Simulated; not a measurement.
What DFT gives for YGa₂

```xyz
3
Lattice="4.2028 0.0000 0.0000 -2.1014 3.6398 0.0000 0.0000 0.0000 4.1040" Properties=species:S:1:pos:R:3 pbc="T T T"
Ga   -0.0002    2.4266    2.0520
Ga    2.1012    1.2131    2.0520
Y     0.0000    0.0000    0.0000
```

Level: r2SCAN, no spin polarisation; 500 eV; 9×9×8 Γ-centred mesh; fermi-dirac occupations (width 0.1 eV); the program, fixed geometry.

Question: What happens at the Fermi level?

Answer: It is a metal, with about 1.1 states/eV a cell as the mean within 0.25 eV of the Fermi level, mostly Y d (65 %) and Ga p (30 %).

Question: How is the charge shared?

Answer: Bader charges in e: Y +1.65, Ga -0.82. In the mean Y gives up most and Ga takes most.

Question: Describe some of the short contacts.

Answer: Ga–Ga at 2.43 Å: least valence density 0.40 e/Å³ and ELF 0.52 there. Y–Ga at 3.18 Å: least valence density 0.14 e/Å³ and ELF 0.16 there. These are pseudo-fields; inside the PAW spheres they differ from the all-electron ones.

Question: Is the cell too large or too small?

Answer: The pressure is -0.8 GPa (compression positive), so with the atoms held at these fractions the cell would first shrink. The principal stresses -1.5, -1.5, 0.8 GPa differ, so its shape would change too.

Origin: a database entry at a rescaled volume.

Timing: the run behind this (3 atoms in its input) took 40 s (wall time) on one thread (processor not recorded). The program was a development build.
